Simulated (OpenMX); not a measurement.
# TaSe2 in OpenMX: reference runs

How does TaSe2 come out in PBE? The cell is run as given.

Program: OpenMX 3.8.5. These are calculated values, not measurements. Logs are shortened: lines on timing, memory, paths and dates and some standing lists are left out, and cuts for length are marked.

## 1. The cell of the first run

The cell holds a slab with vacuum, 6 atoms: a = 3.421 Å, b = 3.440 Å, c = 30.499 Å, α = 90.00°, β = 90.00°, γ = 119.81°.

## 2. Single point, PBE (the (0 1 0) slab of TaSe2, cut from the database cell, not relaxed)

TaSe2.dat reads:

```
System.CurrrentDirectory             ./
System.Name                          TaSe2
DATA.PATH                            ./DFT_DATA13
level.of.stdout                      1
level.of.fileout                     1
Species.Number                       3
<Definition.of.Atomic.Species
  Se  Se7.0-s3p2d2           Se_PBE13
  Ta  Ta7.0-s3p2d2f1         Ta_PBE13
  E   H7.0-s2p1              E
Definition.of.Atomic.Species>

Atoms.Number                         8
Atoms.SpeciesAndCoordinates.Unit     FRAC
<Atoms.SpeciesAndCoordinates
    1  Se    0.1660000000    0.3320000000    0.2459106023   3.000  3.000
    2  Ta    0.5000000000    0.0000000000    0.3004763343   6.500  6.500
    3  Se    0.1660000000    0.3320000000    0.3550420664   3.000  3.000
    4  Se    0.6660000000    0.3320000000    0.6449579336   3.000  3.000
    5  Ta    0.0000000000    0.0000000000    0.6995236657   6.500  6.500
    6  Se    0.6660000000    0.3320000000    0.7540893977   3.000  3.000
    7  E     0.6660000000    0.3320000000    0.8262231744   0.000  0.000
    8  E     0.1660000000    0.3320000000    0.1737768256   0.000  0.000
Atoms.SpeciesAndCoordinates>

Atoms.UnitVectors.Unit               Ang
<Atoms.UnitVectors
     3.4210000000    0.0000000000    0.0000000000
    -1.7105000000    2.9850000000    0.0000000000
     0.0000000000    0.0000000000   30.4988883400
Atoms.UnitVectors>

scf.XcType                           GGA-PBE
scf.SpinPolarization                 off
scf.ElectronicTemperature            580.226
scf.energycutoff                     400.0
scf.maxIter                          100
scf.EigenvalueSolver                 band
scf.Kgrid                            9 9 1
scf.Mixing.Type                      rmm-diisk
scf.Init.Mixing.Weight               0.05
scf.Min.Mixing.Weight                0.001
scf.Max.Mixing.Weight                0.3
scf.Mixing.History                   25
scf.Mixing.StartPulay                8
scf.criterion                        1.0e-8
MD.Type                              nomd
```

Potentials or basis: OpenMX 2013 PBE set, Se7.0-s3p2d2, Ta7.0-s3p2d2f1, grid cutoff 400 Ry.

On the command line:

```sh
$ openmx TaSe2.dat -nt 1 > TaSe2.std
```

TaSe2.out:

```text
Required cutoff energy (Ryd) for 3D-grids = 400.0000
      Used cutoff energy (Ryd) for 3D-grids = 406.5543, 401.9929, 385.0694
  Num. of grids of a-, b-, and c-axes = 36, 36, 360

  Num.Grid1.    36
  Num.Grid2.    36
  Num.Grid3.   360

  Cell_Volume =   2101.734856576467 (Bohr^3)
  GridVol     =      0.004504747206 (Bohr^3)
  Cell vectors (bohr) of the grid cell (gtv)
    gtv_a =  0.179576461304,  0.000000000000,  0.000000000000
    gtv_b = -0.089788230652,  0.156689779886,  0.000000000000
    gtv_c =  0.000000000000,  0.000000000000,  0.160095949775
    |gtv_a| =  0.179576461304
    |gtv_b| =  0.180592395976
    |gtv_c| =  0.160095949775

***********************************************************

***********************************************************
                  SCF history at MD= 1
***********************************************************

   SCF=   1  NormRD=  1.000000000000  Uele= -41.647479390041
   SCF=   2  NormRD=  1.519327696315  Uele= -41.816460211966
   SCF=   3  NormRD=  1.481953571111  Uele= -41.829777110525
   SCF=   4  NormRD=  0.828327125291  Uele= -42.085816356831
   SCF=   5  NormRD=  0.579075423921  Uele= -42.118480846261
   SCF=   6  NormRD=  0.426252804888  Uele= -42.091929771716
   SCF=   7  NormRD=  0.316768131887  Uele= -42.056061149844
   SCF=   8  NormRD=  0.236779771287  Uele= -42.022827610738
   SCF=   9  NormRD=  0.044519718389  Uele= -41.804621294102
   SCF=  10  NormRD=  0.060598158946  Uele= -41.808986797399
   SCF=  11  NormRD=  0.079592129007  Uele= -41.804633312794
   SCF=  12  NormRD=  0.122614012523  Uele= -41.763661111102
   SCF=  13  NormRD=  0.019194515020  Uele= -41.763792808948
   SCF=  14  NormRD=  0.000448757191  Uele= -41.762304019109
   SCF=  15  NormRD=  0.000311197155  Uele= -41.761886669669
   SCF=  16  NormRD=  0.000698403421  Uele= -41.761952086106
   SCF=  17  NormRD=  0.000024430741  Uele= -41.761990926387
   SCF=  18  NormRD=  0.000009341183  Uele= -41.762017674693
   SCF=  19  NormRD=  0.000003840980  Uele= -41.762006772733
   SCF=  20  NormRD=  0.000005317311  Uele= -41.762006752985
   SCF=  21  NormRD=  0.000000090685  Uele= -41.762006911426
   SCF=  22  NormRD=  0.000000014245  Uele= -41.762006911051

***********************************************************
        Total energy (Hartree) at MD = 1
***********************************************************

  Uele.        -41.762006911051

  Ukin.         48.444095275596
  UH0.       -1296.580759090552
  UH1.           0.024744511023
  Una.         -72.457915641440
  Unl.          14.625317721415
  Uxc0.        -24.567603093315
  Uxc1.        -24.567603093315
  Ucore.      1177.223867799574
  Uhub.          0.000000000000
  Ucs.           0.000000000000
  Uzs.           0.000000000000
  Uzo.           0.000000000000
  Uef.           0.000000000000
  UvdW           0.000000000000
  Utot.       -177.855855611013

  Note:
[... 19 lines left out ...]
  (see also PRB 72, 045121(2005) for the energy contributions)

  Chemical potential (Hartree)      -0.197952525291

***********************************************************
           Eigenvalues (Hartree) of SCF KS-eq.
***********************************************************

   Chemical Potential (Hatree) =  -0.19795252529056
   Number of States            =  49.99999999999991
   Eigenvalues
              Up-spin           Down-spin

   kloop=0
   k1=  -0.44444 k2=  -0.44445 k3=   0.00000

    1   -2.68824595312999  -2.68824595312999
    2   -2.68824595312046  -2.68824595312046
[... 130 lines left out ...]
            multiple
  s           0    0.953917939  0.953917939   1.907835879   0.000000000
   sum over m      0.953917939  0.953917939   1.907835879   0.000000000
  s           1    0.003320577  0.003320577   0.006641154   0.000000000
   sum over m      0.003320577  0.003320577   0.006641154   0.000000000
  s           2    0.002216811  0.002216811   0.004433622   0.000000000
   sum over m      0.002216811  0.002216811   0.004433622   0.000000000
   sum over m+mul  0.959455327  0.959455327   1.918910655   0.000000000
  px          0    0.667753206  0.667753206   1.335506412   0.000000000
  py          0    0.668238748  0.668238748   1.336477497   0.000000000
  pz          0    0.711914926  0.711914926   1.423829852   0.000000000
   sum over m      2.047906880  2.047906880   4.095813761   0.000000000
  px          1    0.006766419  0.006766419   0.013532838   0.000000000
  py          1    0.006525215  0.006525215   0.013050431   0.000000000
  pz          1    0.005240251  0.005240251   0.010480502   0.000000000
[... 32 lines left out ...]
   sum over m      0.296579742  0.296579742   0.593159484   0.000000000
   sum over m+mul  3.290236293  3.290236293   6.580472586   0.000000000
  d3z^2-r^2   0    0.299474801  0.299474801   0.598949603   0.000000000
  dx^2-y^2    0    0.326518304  0.326518304   0.653036608   0.000000000
  dxy         0    0.329685229  0.329685229   0.659370459   0.000000000
  dxz         0    0.370589671  0.370589671   0.741179342   0.000000000
  dyz         0    0.368355415  0.368355415   0.736710831   0.000000000
   sum over m      1.694623421  1.694623421   3.389246843   0.000000000
  d3z^2-r^2   1   -0.024935776 -0.024935776  -0.049871552   0.000000000
  dx^2-y^2    1   -0.025842167 -0.025842167  -0.051684333   0.000000000
  dxy         1   -0.025338443 -0.025338443  -0.050676885   0.000000000
  dxz         1   -0.026506137 -0.026506137  -0.053012273   0.000000000
  dyz         1   -0.026721428 -0.026721428  -0.053442855   0.000000000
   sum over m     -0.129343950 -0.129343950  -0.258687899   0.000000000
   sum over m+mul  1.565279472  1.565279472   3.130558943   0.000000000
  f5z^2-3r^2  0    0.020763414  0.020763414   0.041526829   0.000000000
  f5xz^2-xr^2 0    0.027355078  0.027355078   0.054710156   0.000000000
  f5yz^2-yr^2 0    0.027192031  0.027192031   0.054384061   0.000000000
  fzx^2-zy^2  0    0.029140792  0.029140792   0.058281583   0.000000000
  fxyz        0    0.028893162  0.028893162   0.057786324   0.000000000
  fx^3-3*xy^2 0    0.024805009  0.024805009   0.049610018   0.000000000
  f3yx^2-y^3  0    0.017880097  0.017880097   0.035760193   0.000000000
   sum over m      0.176029582  0.176029582   0.352059164   0.000000000
   sum over m+mul  0.176029582  0.176029582   0.352059164   0.000000000

    3   Se          Up spin      Down spin     Sum           Diff
            multiple
  s           0    0.952664899  0.952664899   1.905329798   0.000000000
   sum over m      0.952664899  0.952664899   1.905329798   0.000000000
  s           1    0.003217262  0.003217262   0.006434524   0.000000000
   sum over m      0.003217262  0.003217262   0.006434524   0.000000000
  s           2    0.002072508  0.002072508   0.004145015   0.000000000
   sum over m      0.002072508  0.002072508   0.004145015   0.000000000
   sum over m+mul  0.957954669  0.957954669   1.915909338   0.000000000
  px          0    0.668145353  0.668145353   1.336290706   0.000000000
  py          0    0.668655672  0.668655672   1.337311344   0.000000000
  pz          0    0.716497681  0.716497681   1.432995362   0.000000000
   sum over m      2.053298706  2.053298706   4.106597411   0.000000000
  px          1    0.006946129  0.006946129   0.013892257   0.000000000
[... 66 lines left out ...]
   sum over m      0.296579742  0.296579742   0.593159484   0.000000000
   sum over m+mul  3.290236293  3.290236293   6.580472586   0.000000000
  d3z^2-r^2   0    0.299474801  0.299474801   0.598949603   0.000000000
  dx^2-y^2    0    0.326518304  0.326518304   0.653036609   0.000000000
  dxy         0    0.329685229  0.329685229   0.659370459   0.000000000
  dxz         0    0.370589671  0.370589671   0.741179342   0.000000000
  dyz         0    0.368355415  0.368355415   0.736710831   0.000000000
   sum over m      1.694623421  1.694623421   3.389246843   0.000000000
  d3z^2-r^2   1   -0.024935776 -0.024935776  -0.049871552   0.000000000
  dx^2-y^2    1   -0.025842167 -0.025842167  -0.051684333   0.000000000
  dxy         1   -0.025338443 -0.025338443  -0.050676885   0.000000000
  dxz         1   -0.026506137 -0.026506137  -0.053012273   0.000000000
  dyz         1   -0.026721428 -0.026721428  -0.053442855   0.000000000
   sum over m     -0.129343950 -0.129343950  -0.258687899   0.000000000
   sum over m+mul  1.565279472  1.565279472   3.130558943   0.000000000
  f5z^2-3r^2  0    0.020763414  0.020763414   0.041526829   0.000000000
  f5xz^2-xr^2 0    0.027355078  0.027355078   0.054710156   0.000000000
  f5yz^2-yr^2 0    0.027192031  0.027192031   0.054384061   0.000000000
  fzx^2-zy^2  0    0.029140792  0.029140792   0.058281583   0.000000000
  fxyz        0    0.028893162  0.028893162   0.057786324   0.000000000
  fx^3-3*xy^2 0    0.024805009  0.024805009   0.049610018   0.000000000
  f3yx^2-y^3  0    0.017880097  0.017880097   0.035760193   0.000000000
   sum over m      0.176029582  0.176029582   0.352059164   0.000000000
   sum over m+mul  0.176029582  0.176029582   0.352059164   0.000000000

    6   Se          Up spin      Down spin     Sum           Diff
            multiple
  s           0    0.953917939  0.953917939   1.907835879   0.000000000
   sum over m      0.953917939  0.953917939   1.907835879   0.000000000
  s           1    0.003320577  0.003320577   0.006641154   0.000000000
   sum over m      0.003320577  0.003320577   0.006641154   0.000000000
  s           2    0.002216811  0.002216811   0.004433622   0.000000000
   sum over m      0.002216811  0.002216811   0.004433622   0.000000000
   sum over m+mul  0.959455327  0.959455327   1.918910655   0.000000000
  px          0    0.667753206  0.667753206   1.335506412   0.000000000
  py          0    0.668238748  0.668238748   1.336477497   0.000000000
  pz          0    0.711914926  0.711914926   1.423829852   0.000000000
   sum over m      2.047906880  2.047906880   4.095813761   0.000000000
  px          1    0.006766419  0.006766419   0.013532838   0.000000000
[... 31 lines left out ...]
    8    E          Up spin      Down spin     Sum           Diff
            multiple
  s           0    0.005492586  0.005492586   0.010985172   0.000000000
   sum over m      0.005492586  0.005492586   0.010985172   0.000000000
  s           1    0.002379472  0.002379472   0.004758945   0.000000000
   sum over m      0.002379472  0.002379472   0.004758945   0.000000000
   sum over m+mul  0.007872058  0.007872058   0.015744117   0.000000000
  px          0    0.001271685  0.001271685   0.002543370   0.000000000
  py          0    0.001250881  0.001250881   0.002501762   0.000000000
  pz          0   -0.001959171 -0.001959171  -0.003918342   0.000000000
   sum over m      0.000563395  0.000563395   0.001126790   0.000000000
   sum over m+mul  0.000563395  0.000563395   0.001126790   0.000000000

***********************************************************
       xyz-coordinates (Ang) and forces (Hartree/Bohr)
***********************************************************

<coordinates.forces
  8
    1    Se     0.00000   0.99102   7.50000   0.000019193158  0.000994792252 -0.008502107581
    2    Ta     1.71050   0.00000   9.16419  -0.000039879334 -0.002067829834  0.000045190097
    3    Se     0.00000   0.99102  10.82839   0.000019790753  0.001046739979  0.008469961276
    4    Se     1.71050   0.99102  19.67050   0.000019790753  0.001046739977 -0.008469961265
    5    Ta     0.00000   0.00000  21.33469  -0.000039879333 -0.002067829835 -0.000045190242
    6    Se     1.71050   0.99102  22.99889   0.000019193158  0.000994792251  0.008502107630
    7     E     1.71050   0.99102  25.19889   0.000000753809  0.000009912286 -0.000030636050
    8     E     0.00000   0.99102   5.30000   0.000000753809  0.000009912286  0.000030636050
coordinates.forces>

***********************************************************
       Fractional coordinates of the final structure
***********************************************************

     1     Se     0.16600000000000   0.33200000000000   0.24591060230000
     2     Ta     0.50000000000000   0.00000000000000   0.30047633430000
     3     Se     0.16600000000000   0.33200000000000   0.35504206640000
     4     Se     0.66600000000000   0.33200000000000   0.64495793360000
     5     Ta     0.00000000000000   0.00000000000000   0.69952366570000
     6     Se     0.66600000000000   0.33200000000000   0.75408939770000
     7      E     0.66600000000000   0.33200000000000   0.82622317440000
     8      E     0.16600000000000   0.33200000000000   0.17377682560000
```

Wall time 7.1 min (1 thread of Intel Xeon Platinum 8488C (Sapphire Rapids), shared host); peak memory 1.9 GiB.

Results:

| Item | Value |
| --- | --- |
| Free energy | -4839.7489 eV |
| Largest force | 0.440 eV/Å |
| Band gap on the k mesh | none (metal or under the smearing width) |
| Mulliken charges | Se -0.23, -0.24; Ta +0.48 e |
| Work function | 5.32 eV |

Forces in eV/Å, atoms in the order of the input:
```
Se   0.001  0.051 -0.437
Ta  -0.002 -0.106  0.002
Se   0.001  0.054  0.436
Se   0.001  0.054 -0.436
Ta  -0.002 -0.106 -0.002
Se   0.001  0.051  0.437
```

Caveat: Mulliken charges move with the basis; the basis of atomic orbitals isn't converged, which shifts pressures, moduli and gaps. Spin-orbit coupling is left out, which matters for the levels of Ta.
